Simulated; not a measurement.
Relaxing Ba3Pb5

Theory: DFT PBE, scalar-relativistic, plane waves, PAW.

The start is a database structure of Ba3Pb5, space group Cmcm (No. 63).

Input of the last, converged step (default PAW datasets):

```yaml
crystal:
  lattice:
    - [5.577, -4.5265, 0.0]
    - [5.577, 4.5265, 0.0]
    - [0.0, 0.0, 11.38]
  atoms:
    - { symbol: Ba, position: [0.70685, 0.70685, 0.0] }
    - { symbol: Ba, position: [0.29315, 0.29315, 0.5] }
    - { symbol: Ba, position: [0.29315, 0.29315, 0.0] }
    - { symbol: Ba, position: [0.70685, 0.70685, 0.5] }
    - { symbol: Ba, position: [0.8644, 0.1356, 0.25] }
    - { symbol: Ba, position: [0.1356, 0.8644, 0.75] }
    - { symbol: Pb, position: [0.01436, 0.58378, 0.25] }
    - { symbol: Pb, position: [0.98564, 0.41622, 0.75] }
    - { symbol: Pb, position: [0.58378, 0.01436, 0.75] }
    - { symbol: Pb, position: [0.41622, 0.98564, 0.25] }
    - { symbol: Pb, position: [0.80496, 0.19504, 0.55398] }
    - { symbol: Pb, position: [0.19504, 0.80496, 0.05398] }
    - { symbol: Pb, position: [0.19504, 0.80496, 0.44602] }
    - { symbol: Pb, position: [0.80496, 0.19504, 0.94602] }
    - { symbol: Pb, position: [0.46201, 0.53799, 0.25] }
    - { symbol: Pb, position: [0.53799, 0.46201, 0.75] }
basis:
  ecutwfc: 420
kpoints:
  mp_grid: { grid: [6, 6, 4] }
hamiltonian:
  xc: pbe
scf:
  occupations: { method: gaussian, width: 0.1 }
output:
  forces: true
  stress: true
  eigenvalues: true
relax:
  adjacent_minimum: "off"
  f_tol: 0.01
  max_steps: 80
  cell: { stress_tol: 0.05 }
```

Launched as:

```bash
dft run input.yaml --threads 4 --pin off --max-ram 10240MiB --backend cpu --events-out ev --progress --plain --runs-dir out
```

It took 7.3 min on 4 threads of AMD EPYC 7R43 64-Core Processor (Zen 3), on a shared host, peak memory 3.1 GiB.

The program printed at the end:

```
SCF converged after 5 iterations
Free energy (F): -154769.718592 eV
Harris-Foulkes:  -154769.718592 eV  (|F-HF|=2.91e-11)
Internal energy: -154769.681505 eV  (E = F + TS)
E sigma→0 (E₀):  -154769.700048 eV
Entropy (-TS):   -0.037088 eV (-2.318 meV/atom)
Fermi energy:    9.049190 eV
--- Per-component energies (eV) ---
  E_band       = -899.036718
  E_kinetic    = 3911.891142
  E_local      = -14485.513023  (includes V_loc(G=0)·N_el)
  E_nonlocal   = 3836.717391
  E_hartree    = 5785.809207
  E_xc         = -3209.838278
  E_vxc        = -2132.641457  (∫ρ·V_xc dr)
  E_paw        = -135433.313806  (= ΣΔE_a)
  E_vpaw       = -3601.110098  (= ΣTr[D̂ρ^β])
  E_aug_tail   = 0.000481  (compensation charges beyond the density's cutoff)
  E_ewald      = -15175.434618
  E_smearing   = -0.037088  (= −TS)
  E_closure    = 0.000000  (closes the sum)
  Σ components = -154769.718592   (vs F -154769.718592, Δ=0.00e0)
--- Forces (eV/Å), atoms counted from 1 ---
  atom   1  Ba     0.00041135     0.00000000     0.00000000
  atom   2  Ba    -0.00041135     0.00000000     0.00000000
  atom   3  Ba    -0.00041135     0.00000000     0.00000000
  atom   4  Ba     0.00041135     0.00000000     0.00000000
  atom   5  Ba     0.00000000    -0.00235057     0.00000000
  atom   6  Ba     0.00000000     0.00235057     0.00000000
  atom   7  Pb    -0.00179814     0.00402172     0.00000000
  atom   8  Pb     0.00179814    -0.00402172     0.00000000
  atom   9  Pb    -0.00179814    -0.00402172     0.00000000
  atom  10  Pb     0.00179814     0.00402172     0.00000000
  atom  11  Pb     0.00000000     0.00202269    -0.00021841
  atom  12  Pb     0.00000000    -0.00202269    -0.00021841
  atom  13  Pb     0.00000000    -0.00202269     0.00021841
  atom  14  Pb     0.00000000     0.00202269     0.00021841
  atom  15  Pb     0.00000000    -0.00237268     0.00000000
  atom  16  Pb     0.00000000     0.00237268     0.00000000
  max |Σ_I F_I| component: 4.86e-17 eV/Å
--- Stress (GPa, compression-positive) ---
        0.009515       0.000000       0.000000
        0.000000       0.001552       0.000000
        0.000000       0.000000      -0.001762
  P = ⅓ Tr σ = 0.0031 GPa (0.031 kbar)
--- Relaxed structure (4 steps of the walk, 4 accepted, 1 SCFs on fresh bases) ---
  F+E_penalty+E_count = -154769.71859238 eV   max|allowed force component| = 4.022e-3 eV/Å   (the final SCF, on the basis selected at the relaxed cell)
  cell:  # Å, volume = 607.6907 Å³
    - [5.692623, -4.615165, 0.000000]
    - [5.692623, 4.615165, 0.000000]
    - [0.000000, 0.000000, 11.565195]
  atoms:
    - { symbol: Ba, position: [0.706355, 0.706355, 0.000000] }
    - { symbol: Ba, position: [0.293645, 0.293645, 0.500000] }
    - { symbol: Ba, position: [0.293645, 0.293645, 0.000000] }
    - { symbol: Ba, position: [0.706355, 0.706355, 0.500000] }
    - { symbol: Ba, position: [0.863199, 0.136801, 0.250000] }
    - { symbol: Ba, position: [0.136801, 0.863199, 0.750000] }
    - { symbol: Pb, position: [0.012432, 0.586401, 0.250000] }
    - { symbol: Pb, position: [0.987568, 0.413599, 0.750000] }
    - { symbol: Pb, position: [0.586401, 0.012432, 0.750000] }
    - { symbol: Pb, position: [0.413599, 0.987568, 0.250000] }
    - { symbol: Pb, position: [0.803867, 0.196133, 0.554692] }
    - { symbol: Pb, position: [0.196133, 0.803867, 0.054692] }
    - { symbol: Pb, position: [0.196133, 0.803867, 0.445308] }
    - { symbol: Pb, position: [0.803867, 0.196133, 0.945308] }
    - { symbol: Pb, position: [0.459856, 0.540144, 0.250000] }
    - { symbol: Pb, position: [0.540144, 0.459856, 0.750000] }
```

Absolute energies hang on the potentials; compare differences alone.

The result has space group Cmcm (No. 63). Around Ba on Wyckoff site e (4 atoms of the primitive cell) lie 10 Pb at 3.65–3.92 Å; around Ba on Wyckoff site c (2 atoms of the primitive cell) lie 9 Pb at 3.57–3.95 Å; around Pb on Wyckoff site g (4 atoms of the primitive cell) lie 3 Pb at 3.22–3.23 Å and 3 Ba at 3.65–3.68 Å (next Ba at 3.92 Å); Pb on Wyckoff site f (4 atoms of the primitive cell) is coordinated by 3 Pb at 3.22–3.32 Å, 6 Ba at 3.57–3.85 Å and 1 Pb at 3.84 Å.

Against the elements it lies at -0.52 eV/atom. Formation energies are uncorrected and refer to the elements' standard structures at the same level.

The k mesh leaves about 4 meV/atom of noise in metals. Spin–orbit coupling is left out.

Symmetry constrained the relaxation, so the result can be a saddle point.